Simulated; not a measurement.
# Co3W: a fit and a missing row

Co3W, Pm-3m, a = 3.565 Å. The structure is a Materials Project entry; whether it is the stable form wasn't checked. The program: r2SCAN, PAW, 500 eV, Γ-centred 12×12×12 mesh on 4 atoms, Gaussian smearing 0.10 eV; collinear spin, largest moment 0.5 μB. Symmetry fixes shape and atoms, so the cell is only scaled; pressure is positive in compression.

```
V (Å³/atom) P (GPa)
     10.644    21.06
     10.984     9.64
     11.324     0.00
     11.664        ?
     12.003   -14.96
```

Take V0 = 11.324 Å³/atom, fit the third-order Birch–Murnaghan form to the other rows, and predict the missing pressure.

With the Eulerian strain f = ½[(V0/V)^(2/3) − 1] and y = P/[3f(1 + 2f)^(5/2)], the form is the line y = B0 + 1.5 B0 (B0′ − 4) f. Rows (f, y): 0.02107, 300.5; 0.01027, 297.4; -0.01904, 288.6. Means f = 0.004100, y = 295.50; Σ(Δf)² = 0.0008615, ΣΔfΔy = 0.2562; the slope is their ratio. y = 294.3 + 297.4 f GPa, so B0 = 294.3 GPa and B0′ = 4 + 2 × (297.4)/(3 × 294.3) = 4.67. At V = 11.664, f = -0.00976, y = 291.40 and P = -8.12 GPa. The run gave -8.13 GPa, so the fit is 0.01 GPa too high, a small miss on the scale of the series.

The state reached may not be the lowest one. Spin–orbit coupling is left out, which can shift energies with elements as heavy as these.

Wall times with 4 atoms in the input, where recorded: r2SCAN single point (4 runs), 98 s to 2 min each; r2SCAN cell relaxation, 5.1 min. They ran on one thread of Intel Xeon at 2.7 GHz. Each time covers all that its run computed. The hosts were shared with other jobs. The program was a development build.
